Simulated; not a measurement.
The system is CuCl2.

```
Cu Cl
1.0
     4.52065    0.00000    0.00000
     0.00000    4.52065    0.00000
     0.00000    0.00000    4.31771
Cu Cl
1 2
Direct
  0.00000 0.00000 0.00000
  0.00000 0.50000 0.00000
  0.50000 0.00000 0.00000
```

Measurements of this composition are mostly on another form, of space group No. 12.

| Property | Result |
| --- | --- |
| Program | unnamed code |
| Task | relaxation of cell and atoms |
| Functional | r2SCAN |
| Potentials or basis | built-in PAW |
| Cutoff | 500 eV (not typed: the program's choice for these potentials) |
| k mesh | 6 × 6 × 6 |
| Occupations | fermi-dirac, width 0.05 eV |
| Spin | no spin polarisation |
| Hubbard terms | Cu d U = 8 eV |

At the start: volume 29.41 Å³/atom.

Problem. How do energy, volume and symmetry change on relaxing?

Solution. It ends after 7 steps and the volume is 26.88 Å³/atom (-8.6 %); space group P4/mmm (No. 123, to 0.05 Å).

The path:
```
step  energy change (eV)  largest force (eV/Å)  volume (Å³)
   1              0.0000                0.0000        88.24
   2             -0.0021                0.0000        87.79
   3             -0.0088                0.0000        84.22
   4             -0.0114                0.0000        82.30
   5             -0.0121                0.0000        81.26
   6             -0.0122                0.0000        80.63
   7             -0.0114                0.0000        80.63
```

Final structure:
```
Cu Cl
1.0
     4.53539    0.00000    0.00000
     0.00000    4.53539    0.00000
     0.00000    0.00000    3.91978
Cu Cl
1 2
Direct
  0.00000 0.00000 0.00000
  0.00000 0.50000 0.00000
  0.50000 0.00000 0.00000
```

Caveat: the plane-wave basis is chosen anew once the cell has moved, so the energies of steps on either side of that aren't comparable; an odd number of electrons without spin polarisation forces a metal; a magnetic or distorted state may lie lower; the run has no spin polarisation; U without spin polarisation on a metal has little footing; the PAW data sets come from PBE, with cores solved anew for the run's functional, which leaves a small shift of forces and pressure.

The r2SCAN+U cell relaxation behind this (3 atoms in its input) took 58 s on 2 threads of Arm Neoverse V1, with a peak memory of 0.64 GiB. The command was `dft run input.yaml --threads 2 --pin off --max-ram 5632MiB --backend cpu --events-out ev --progress --plain --runs-dir out`. The host was shared, and the program was a development build.
